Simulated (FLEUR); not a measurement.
# TiRh3 (Pm-3m) in FLEUR: notebook

The runs below take TiRh3 through band structure, equation of state, with r2SCAN.

All numbers are computed with FLEUR MaX-R8.1 (later development tree); they aren't measurements. Logs are shortened: lines on timing, memory, paths and dates and some standing lists are left out, and cuts for length are marked.

## 1. Starting point

It takes space group Pm-3m (No. 221, cubic). The conventional cell has a = 3.822 Å, b = 3.822 Å, c = 3.822 Å, α = 90.00°, β = 90.00°, γ = 90.00°. Rh (site symmetry 4/mmm) is surrounded by 8 Rh at 2.70 Å and 4 Ti at 2.70 Å. Ti (site symmetry m-3m) has 12 Rh at 2.70 Å as nearest neighbours.

## 2. Band structure, r2SCAN

Contents of inp.xml:

```xml
<?xml version="1.0" encoding="UTF-8" standalone="no"?>
<fleurInput fleurInputVersion="0.39">
   <comment>
      TiRh3                                                                                               
   </comment>
   <calculationSetup>
      <cutoffs Kmax="4.14" Gmax="12.8" GmaxXC="12.8" numbands="0"/>
      <scfLoop itmax="80" minDistance="0.0001" maxIterBroyd="30" imix="Anderson" alpha="0.05" precondParam="0.0" spinf="2.0" sdNocoIR="T"/>
      <coreElectrons ctail="F" frcor="F" kcrel="0" coretail_lmax="0"/>
      <xcFunctional name="LibXC" relativisticCorrections="F">
         <LibXCName exchange="mgga_x_r2scan" correlation="mgga_c_r2scan"/>
         <AuxGGA exchange="117" correlation="130"/>
      </xcFunctional>
      <magnetism jspins="1"/>
      <soc l_soc="F" theta="0.0" phi="0.0" spav="F"/>
      <expertModes spex="0" secvar="F"/>
      <geometryOptimization l_f="F" forcealpha="1.0" forcemix="BFGS" epsdisp="0.00001" epsforce="0.00001"/>
      <ldaU l_linMix="F" mixParam="0.05" spinf="1.0"/>
   </calculationSetup>
   <cell>
      <bzIntegration valenceElectrons="63.0" mode="hist" fermiSmearingEnergy="0.00183747">
         <kPointListSelection listName="default-1"/>
         <!-- k-points included here -->
         <xi:include xmlns:xi="http://www.w3.org/2001/XInclude" href="kpts.xml"> </xi:include>
      </bzIntegration>
[... 39 lines left out ...]
         <lo type="SCLO" l="1" n="3" eDeriv="0"/>
         <lo type="SCLO" l="1" n="3" eDeriv="1"/>
         <lo type="SCLO" l="2" n="3" eDeriv="2"/>
         <lo type="SCLO" l="3" n="4" eDeriv="2"/>
      </species>
   </atomSpecies>
   <atomGroups>
      <atomGroup species="Rhodium (Rh)">
         <relPos label="                   1">1.000/2.000 1.000/2.000 .0000000000</relPos>
         <relPos label="                   2">1.000/2.000 .0000000000 1.000/2.000</relPos>
         <relPos label="                   3">.0000000000 1.000/2.000 1.000/2.000</relPos>
         <force calculate="T" relaxXYZ="TTT"/>
      </atomGroup>
      <atomGroup species="Titanium (Ti)">
         <relPos label="                   4">.0000000000 .0000000000 .0000000000</relPos>
         <force calculate="T" relaxXYZ="TTT"/>
      </atomGroup>
   </atomGroups>
   <output dos="F" band="F" slice="F">
      <checks vchk="F" cdinf="F"/>
      <bandDOS minEnergy="-.5*Htr" maxEnergy="0.5*Htr" sigma="0.015" storeEVData="T"/>
      <vacuumDOS vacdos="F" integ="F" star="F" nstars="0" locx1="0.0" locy1="0.0" locx2="0.0" locy2="0.0" nstm="0" tworkf="0.0"/>
      <unfoldingBand unfoldBand="F" supercellX="1" supercellY="1" supercellZ="1"/>
      <plotting iplot="0" polar="F">
         <plot TwoD="T" vec1="  1.0  0.0  0.0" vec2="  0.0  1.0  0.0" vec3="  0.0  0.0  1.0" zero="  0.0  0.0  0.0" file="plot"/>
      </plotting>
      <chargeDensitySlicing numkpt="0" minEigenval="0.0" maxEigenval="0.0" nnne="0" pallst="F"/>
      <specialOutput eonly="F"/>
      <moessbauerParams electricFieldGradient="T" isomerShift="T" coreHyperfine="T" valenceHyperfine="T"/>
      <magneticCircularDichroism mcd="F" energyLo="-10.0" energyUp="0.0"/>
   </output>
  <!-- We include the file relax.xml here to enable relaxations (see documentation) -->
  <xi:include xmlns:xi="http://www.w3.org/2001/XInclude" href="relax.xml"> <xi:fallback/> </xi:include>
</fleurInput>
```

Contents of crystal.txt:

```
TiRh3
&input cartesian=F /
3.8220000000  0.0000000000  0.0000000000
0.0000000000  3.8220000000  0.0000000000
0.0000000000  0.0000000000  3.8220000000
1.8897261246
1.0 1.0 1.0

4
45 0.5000000000  0.5000000000  0.0000000000
45 0.5000000000  0.0000000000  0.5000000000
45 0.0000000000  0.5000000000  0.5000000000
22 0.0000000000  0.0000000000  0.0000000000

&kpt div1=7 div2=7 div3=7 gamma=T /
```

Contents of inp.xml (bands):

```
<?xml version="1.0" encoding="UTF-8" standalone="no"?>
<fleurInput fleurInputVersion="0.39">
   <comment>
      TiRh3                                                                                               
   </comment>
   <calculationSetup>
      <cutoffs Kmax="4.14" Gmax="12.8" GmaxXC="12.8" numbands="0"/>
      <scfLoop itmax="80" minDistance="0.0001" maxIterBroyd="30" imix="Anderson" alpha="0.05" precondParam="0.0" spinf="2.0" sdNocoIR="T"/>
      <coreElectrons ctail="F" frcor="F" kcrel="0" coretail_lmax="0"/>
      <xcFunctional name="LibXC" relativisticCorrections="F">
         <LibXCName exchange="mgga_x_r2scan" correlation="mgga_c_r2scan"/>
         <AuxGGA exchange="117" correlation="130"/>
      </xcFunctional>
      <magnetism jspins="1"/>
      <soc l_soc="F" theta="0.0" phi="0.0" spav="F"/>
      <expertModes spex="0" secvar="F"/>
      <geometryOptimization l_f="F" forcealpha="1.0" forcemix="BFGS" epsdisp="0.00001" epsforce="0.00001"/>
      <ldaU l_linMix="F" mixParam="0.05" spinf="1.0"/>
   </calculationSetup>
   <cell>
      <bzIntegration valenceElectrons="63.0" mode="hist" fermiSmearingEnergy="0.00183747">
         <kPointListSelection listName="path-1"/>
         <!-- k-points included here -->
         <xi:include xmlns:xi="http://www.w3.org/2001/XInclude" href="kpts.xml"> </xi:include>
      </bzIntegration>
      <!-- symmetry operations included here -->
[... 38 lines left out ...]
         <lo type="SCLO" l="1" n="3" eDeriv="0"/>
         <lo type="SCLO" l="1" n="3" eDeriv="1"/>
         <lo type="SCLO" l="2" n="3" eDeriv="2"/>
         <lo type="SCLO" l="3" n="4" eDeriv="2"/>
      </species>
   </atomSpecies>
   <atomGroups>
      <atomGroup species="Rhodium (Rh)">
         <relPos label="                   1">1.000/2.000 1.000/2.000 .0000000000</relPos>
         <relPos label="                   2">1.000/2.000 .0000000000 1.000/2.000</relPos>
         <relPos label="                   3">.0000000000 1.000/2.000 1.000/2.000</relPos>
         <force calculate="T" relaxXYZ="TTT"/>
      </atomGroup>
      <atomGroup species="Titanium (Ti)">
         <relPos label="                   4">.0000000000 .0000000000 .0000000000</relPos>
         <force calculate="T" relaxXYZ="TTT"/>
      </atomGroup>
   </atomGroups>
   <output dos="F" band="T" slice="F">
      <checks vchk="F" cdinf="F"/>
      <bandDOS minEnergy="-.5*Htr" maxEnergy="0.5*Htr" sigma="0.015" storeEVData="T"/>
      <vacuumDOS vacdos="F" integ="F" star="F" nstars="0" locx1="0.0" locy1="0.0" locx2="0.0" locy2="0.0" nstm="0" tworkf="0.0"/>
      <unfoldingBand unfoldBand="F" supercellX="1" supercellY="1" supercellZ="1"/>
      <plotting iplot="0" polar="F">
         <plot TwoD="T" vec1="  1.0  0.0  0.0" vec2="  0.0  1.0  0.0" vec3="  0.0  0.0  1.0" zero="  0.0  0.0  0.0" file="plot"/>
      </plotting>
      <chargeDensitySlicing numkpt="0" minEigenval="0.0" maxEigenval="0.0" nnne="0" pallst="F"/>
      <specialOutput eonly="F"/>
      <moessbauerParams electricFieldGradient="T" isomerShift="T" coreHyperfine="T" valenceHyperfine="T"/>
      <magneticCircularDichroism mcd="F" energyLo="-10.0" energyUp="0.0"/>
   </output>
  <!-- We include the file relax.xml here to enable relaxations (see documentation) -->
  <xi:include xmlns:xi="http://www.w3.org/2001/XInclude" href="relax.xml"> <xi:fallback/> </xi:include>
</fleurInput>
```

Potentials or basis: all-electron, FLAPW.

On the command line:

```
$ inpgen -f crystal.txt -profile fastHighL
$ # inp.xml edited to the form shown
$ fleur_MPI
$ fleur_MPI   # second run, on inp.xml (bands)
```

The program printed:

```text
Welcome to FLEUR        (www.flapw.de)
      MaX-Release 8.1          (www.max-centre.eu)
 func_ids         498         497         498         497
 MetaGGA potential functional detected - V_tau will be computed
 Auxiliary Potential for radial basis: exchange=         117  correlation=         130
The functional 'Re-regularized SCAN exchange by Furness et al' is an exchange functional, it belongs to the 'MGGA' family and is defined in the reference(s):
[1] J. W. Furness, A. D. Kaplan, J. Ning, J. P. Perdew, and J. Sun.,  J. Phys. Chem. Lett. 11, 8208-8215 (2020)
[2] J. W. Furness, A. D. Kaplan, J. Ning, J. P. Perdew, and J. Sun.,  J. Phys. Chem. Lett. 11, 9248-9248 (2020)
The functional 'Re-regularized SCAN correlation by Furness et al' is a correlation functional, it belongs to the 'MGGA' family and is defined in the reference(s):
[1] J. W. Furness, A. D. Kaplan, J. Ning, J. P. Perdew, and J. Sun.,  J. Phys. Chem. Lett. 11, 8208-8215 (2020)
[2] J. W. Furness, A. D. Kaplan, J. Ning, J. P. Perdew, and J. Sun.,  J. Phys. Chem. Lett. 11, 9248-9248 (2020)
 Using same functional for VXC and EXC

 ========== k-point set info ==========
 Selected k-point list: default-1
 k-point list type: mesh
 7 x 7 x 7
 Number of k points: 20

 ------------Calculation Setup---------------------------
 Number of MPI-tasks      :            1
 Number of PE/node        :            1
 Number of OMP-threads    :            1
 Most efficient MPI parallelization for:
           1           2           4           5          10          20
 Additional eigenvalue parallelization possible
 Number of basis functions:          601
 Approximate size of matrices (H+S) per k-point:         0.005 GB
 --------------------------------------------------------
The functional 'Hammer, Hansen, and Norskov' is an exchange functional, it belongs to the 'GGA' family and is defined in the reference(s):
[1] B. Hammer, L. B. Hansen, and J. K. Nørskov.,  Phys. Rev. B 59, 7413 (1999)
The functional 'Perdew, Burke & Ernzerhof' is a correlation functional, it belongs to the 'GGA' family and is defined in the reference(s):
[1] J. P. Perdew, K. Burke, and M. Ernzerhof.,  Phys. Rev. Lett. 77, 3865 (1996)
[2] J. P. Perdew, K. Burke, and M. Ernzerhof.,  Phys. Rev. Lett. 78, 1396 (1997)
 Using same functional for VXC and EXC
 Using auxiliary GGA potential for the first iteration of MetaGGA calculation.
 Reset of history
 Reset of history
 Iteration:     1   Distance:      35.83060695 me/bohr^3
The functional 'Hammer, Hansen, and Norskov' is an exchange functional, it belongs to the 'GGA' family and is defined in the reference(s):
[1] B. Hammer, L. B. Hansen, and J. K. Nørskov.,  Phys. Rev. B 59, 7413 (1999)
The functional 'Perdew, Burke & Ernzerhof' is a correlation functional, it belongs to the 'GGA' family and is defined in the reference(s):
[1] J. P. Perdew, K. Burke, and M. Ernzerhof.,  Phys. Rev. Lett. 77, 3865 (1996)
[2] J. P. Perdew, K. Burke, and M. Ernzerhof.,  Phys. Rev. Lett. 78, 1396 (1997)
 Using same functional for VXC and EXC
 Iteration:     2   Distance:      31.17626997 me/bohr^3
The functional 'Hammer, Hansen, and Norskov' is an exchange functional, it belongs to the 'GGA' family and is defined in the reference(s):
[1] B. Hammer, L. B. Hansen, and J. K. Nørskov.,  Phys. Rev. B 59, 7413 (1999)
The functional 'Perdew, Burke & Ernzerhof' is a correlation functional, it belongs to the 'GGA' family and is defined in the reference(s):
[1] J. P. Perdew, K. Burke, and M. Ernzerhof.,  Phys. Rev. Lett. 77, 3865 (1996)
[2] J. P. Perdew, K. Burke, and M. Ernzerhof.,  Phys. Rev. Lett. 78, 1396 (1997)
 Using same functional for VXC and EXC
 Iteration:     3   Distance:      29.38162764 me/bohr^3
The functional 'Hammer, Hansen, and Norskov' is an exchange functional, it belongs to the 'GGA' family and is defined in the reference(s):
[1] B. Hammer, L. B. Hansen, and J. K. Nørskov.,  Phys. Rev. B 59, 7413 (1999)
The functional 'Perdew, Burke & Ernzerhof' is a correlation functional, it belongs to the 'GGA' family and is defined in the reference(s):
[1] J. P. Perdew, K. Burke, and M. Ernzerhof.,  Phys. Rev. Lett. 77, 3865 (1996)
[2] J. P. Perdew, K. Burke, and M. Ernzerhof.,  Phys. Rev. Lett. 78, 1396 (1997)
 Using same functional for VXC and EXC
 Iteration:     4   Distance:      11.63789506 me/bohr^3
The functional 'Hammer, Hansen, and Norskov' is an exchange functional, it belongs to the 'GGA' family and is defined in the reference(s):
[1] B. Hammer, L. B. Hansen, and J. K. Nørskov.,  Phys. Rev. B 59, 7413 (1999)
The functional 'Perdew, Burke & Ernzerhof' is a correlation functional, it belongs to the 'GGA' family and is defined in the reference(s):
[1] J. P. Perdew, K. Burke, and M. Ernzerhof.,  Phys. Rev. Lett. 77, 3865 (1996)
[2] J. P. Perdew, K. Burke, and M. Ernzerhof.,  Phys. Rev. Lett. 78, 1396 (1997)
 Using same functional for VXC and EXC
 Iteration:     5   Distance:       5.84132374 me/bohr^3
The functional 'Hammer, Hansen, and Norskov' is an exchange functional, it belongs to the 'GGA' family and is defined in the reference(s):
[1] B. Hammer, L. B. Hansen, and J. K. Nørskov.,  Phys. Rev. B 59, 7413 (1999)
The functional 'Perdew, Burke & Ernzerhof' is a correlation functional, it belongs to the 'GGA' family and is defined in the reference(s):
[1] J. P. Perdew, K. Burke, and M. Ernzerhof.,  Phys. Rev. Lett. 77, 3865 (1996)
[2] J. P. Perdew, K. Burke, and M. Ernzerhof.,  Phys. Rev. Lett. 78, 1396 (1997)
 Using same functional for VXC and EXC
 Iteration:     6   Distance:       5.22737926 me/bohr^3
The functional 'Hammer, Hansen, and Norskov' is an exchange functional, it belongs to the 'GGA' family and is defined in the reference(s):
[1] B. Hammer, L. B. Hansen, and J. K. Nørskov.,  Phys. Rev. B 59, 7413 (1999)
The functional 'Perdew, Burke & Ernzerhof' is a correlation functional, it belongs to the 'GGA' family and is defined in the reference(s):
[1] J. P. Perdew, K. Burke, and M. Ernzerhof.,  Phys. Rev. Lett. 77, 3865 (1996)
[2] J. P. Perdew, K. Burke, and M. Ernzerhof.,  Phys. Rev. Lett. 78, 1396 (1997)
 Using same functional for VXC and EXC
[... 47 lines left out ...]
[2] J. P. Perdew, K. Burke, and M. Ernzerhof.,  Phys. Rev. Lett. 78, 1396 (1997)
 Using same functional for VXC and EXC
 Iteration:    14   Distance:       0.00477991 me/bohr^3
The functional 'Hammer, Hansen, and Norskov' is an exchange functional, it belongs to the 'GGA' family and is defined in the reference(s):
[1] B. Hammer, L. B. Hansen, and J. K. Nørskov.,  Phys. Rev. B 59, 7413 (1999)
The functional 'Perdew, Burke & Ernzerhof' is a correlation functional, it belongs to the 'GGA' family and is defined in the reference(s):
[1] J. P. Perdew, K. Burke, and M. Ernzerhof.,  Phys. Rev. Lett. 77, 3865 (1996)
[2] J. P. Perdew, K. Burke, and M. Ernzerhof.,  Phys. Rev. Lett. 78, 1396 (1997)
 Using same functional for VXC and EXC
 Iteration:    15   Distance:       0.00472507 me/bohr^3
The functional 'Hammer, Hansen, and Norskov' is an exchange functional, it belongs to the 'GGA' family and is defined in the reference(s):
[1] B. Hammer, L. B. Hansen, and J. K. Nørskov.,  Phys. Rev. B 59, 7413 (1999)
The functional 'Perdew, Burke & Ernzerhof' is a correlation functional, it belongs to the 'GGA' family and is defined in the reference(s):
[1] J. P. Perdew, K. Burke, and M. Ernzerhof.,  Phys. Rev. Lett. 77, 3865 (1996)
[2] J. P. Perdew, K. Burke, and M. Ernzerhof.,  Phys. Rev. Lett. 78, 1396 (1997)
 Using same functional for VXC and EXC
 Iteration:    16   Distance:       0.00034653 me/bohr^3
The functional 'Hammer, Hansen, and Norskov' is an exchange functional, it belongs to the 'GGA' family and is defined in the reference(s):
[1] B. Hammer, L. B. Hansen, and J. K. Nørskov.,  Phys. Rev. B 59, 7413 (1999)
The functional 'Perdew, Burke & Ernzerhof' is a correlation functional, it belongs to the 'GGA' family and is defined in the reference(s):
[1] J. P. Perdew, K. Burke, and M. Ernzerhof.,  Phys. Rev. Lett. 77, 3865 (1996)
[2] J. P. Perdew, K. Burke, and M. Ernzerhof.,  Phys. Rev. Lett. 78, 1396 (1997)
 Using same functional for VXC and EXC
 Iteration:    17   Distance:       0.00048927 me/bohr^3
The functional 'Hammer, Hansen, and Norskov' is an exchange functional, it belongs to the 'GGA' family and is defined in the reference(s):
[1] B. Hammer, L. B. Hansen, and J. K. Nørskov.,  Phys. Rev. B 59, 7413 (1999)
The functional 'Perdew, Burke & Ernzerhof' is a correlation functional, it belongs to the 'GGA' family and is defined in the reference(s):
[1] J. P. Perdew, K. Burke, and M. Ernzerhof.,  Phys. Rev. Lett. 77, 3865 (1996)
[2] J. P. Perdew, K. Burke, and M. Ernzerhof.,  Phys. Rev. Lett. 78, 1396 (1997)
 Using same functional for VXC and EXC
 Iteration:    18   Distance:       0.00001509 me/bohr^3

 ********************************************************************
 Run finished successfully
 Stop message:
   all done
 ********************************************************************
```

Run time: 82 s. Hardware: 1 thread of Arm Neoverse V1, shared host; peak memory 0.08 GiB.

What came out:

* Free energy: -413893.0498 eV
* Band gap along the path: none (metal or under the smearing width)
* Valence electrons inside the program's atomic spheres: Rh 15.52; Ti 10.31 (radii Rh 2.37, Ti 2.37 bohr)

Levels at the corners of the path, in eV from the Fermi level:
```tsv
point	band 27	band 28	band 29	band 30	band 31	band 32	band 33	band 34	band 35	band 36
Γ	-0.28	-0.28	0.87	1.40	1.40	1.40	2.79	2.79	3.41	3.41
X	-1.68	-1.30	-1.15	-1.15	-0.96	0.03	1.14	1.14	1.40	1.87
M	-2.50	-1.65	-1.63	-1.63	-1.14	-0.85	-0.73	1.54	1.54	1.72
Γ	-0.28	-0.28	0.87	1.40	1.40	1.40	2.79	2.79	3.41	3.41
R	-1.65	-1.65	0.95	0.95	0.95	1.10	1.10	1.10	1.20	2.63
X	-1.68	-1.30	-1.15	-1.15	-0.96	0.03	1.14	1.14	1.40	1.87
M	-2.50	-1.65	-1.63	-1.63	-1.14	-0.85	-0.73	1.54	1.54	1.72
R	-1.65	-1.65	0.95	0.95	0.95	1.10	1.10	1.10	1.20	2.63
```

Core levels (eV from the Fermi level):
| atom | levels |
| --- | --- |
| 1 Rh | 1s1/2 -23023.9, 2s1/2 -3333.8, 2p1/2 -3085.8, 2p3/2 -2941.2, 3s1/2 -592.5, 3p1/2 -495.5, 3p3/2 -470.6, 3d3/2 -299.2, 3d5/2 -294.3 |
| 2 Rh | 1s1/2 -23023.9, 2s1/2 -3333.8, 2p1/2 -3085.8, 2p3/2 -2941.2, 3s1/2 -592.5, 3p1/2 -495.5, 3p3/2 -470.6, 3d3/2 -299.2, 3d5/2 -294.3 |
| 3 Rh | 1s1/2 -23023.9, 2s1/2 -3333.8, 2p1/2 -3085.8, 2p3/2 -2941.2, 3s1/2 -592.5, 3p1/2 -495.5, 3p3/2 -470.6, 3d3/2 -299.2, 3d5/2 -294.3 |
| 4 Ti | 1s1/2 -4863.8, 2s1/2 -532.1, 2p1/2 -443.1, 2p3/2 -437.3 |

Caveat: the meta-GGA is that of a development version, with a GGA for the radial functions and cores and without core tails.

## 3. Equation of state, r2SCAN, 13.12 Å³/atom (volume scaled by 0.94)

Changes to inp.xml since step 2:

```diff
@@ -6,3 +6,3 @@
    <calculationSetup>
-      <cutoffs Kmax="4.14" Gmax="12.8" GmaxXC="12.8" numbands="0"/>
+      <cutoffs Kmax="4.28" Gmax="13.3" GmaxXC="13.3" numbands="0"/>
       <scfLoop itmax="80" minDistance="0.0001" maxIterBroyd="30" imix="Anderson" alpha="0.05" precondParam="0.0" spinf="2.0" sdNocoIR="T"/>
@@ -27,3 +27,3 @@
       <xi:include xmlns:xi="http://www.w3.org/2001/XInclude" href="sym.xml"> </xi:include>
-      <bulkLattice scale="1.0">
+      <bulkLattice scale="0.9795861087">
          <bravaisMatrix>
@@ -37,3 +37,3 @@
       <species name="Rhodium (Rh)" element="Rh" atomicNumber="45">
-         <mtSphere radius="2.37" gridPoints="783" logIncrement="0.016"/>
+         <mtSphere radius="2.29" gridPoints="783" logIncrement="0.016"/>
          <atomicCutoffs lmax="9" lnonsphr="9"/>
@@ -54,3 +54,3 @@
       <species name="Titanium (Ti)" element="Ti" atomicNumber="22">
-         <mtSphere radius="2.37" gridPoints="783" logIncrement="0.015"/>
+         <mtSphere radius="2.29" gridPoints="783" logIncrement="0.015"/>
          <atomicCutoffs lmax="9" lnonsphr="9"/>
```

Potentials or basis: all-electron, FLAPW.

On the command line:

```
$ inpgen -f crystal.txt -profile fastHighL
$ # inp.xml edited to the form shown
$ fleur_MPI
```

Run time: 78 s. Hardware: 1 thread of Arm Neoverse V1, shared host; peak memory 0.1 GiB.

The run converged. Its results:

* Free energy: -413892.8741 eV
* Band gap on the k mesh: none (metal or under the smearing width)
* Valence electrons inside the program's atomic spheres: Rh 15.33; Ti 10.22 (radii Rh 2.29, Ti 2.29 bohr)

Caveat: the meta-GGA is that of a development version, with a GGA for the radial functions and cores and without core tails.

## 4. Equation of state, r2SCAN, 13.40 Å³/atom (volume scaled by 0.96)

Changes to inp.xml since step 3:

```diff
@@ -27,3 +27,3 @@
       <xi:include xmlns:xi="http://www.w3.org/2001/XInclude" href="sym.xml"> </xi:include>
-      <bulkLattice scale="0.9795861087">
+      <bulkLattice scale="0.9864848297">
          <bravaisMatrix>
```

On the command line:

```
$ inpgen -f crystal.txt -profile fastHighL
$ # inp.xml edited to the form shown
$ fleur_MPI
```

It took 80 s on 1 thread of Arm Neoverse V1, shared host; peak memory 0.1 GiB.

Results (log left out):

| Quantity | Value |
| --- | --- |
| Free energy | -413892.9750 eV |
| Band gap on the k mesh | none (metal or under the smearing width) |
| Valence electrons inside the program's atomic spheres | Rh 15.29; Ti 10.19 (radii Rh 2.29, Ti 2.29 bohr) |

Caveat: the meta-GGA is that of a development version, with a GGA for the radial functions and cores and without core tails.

(Part 1 of 2 ends here.)
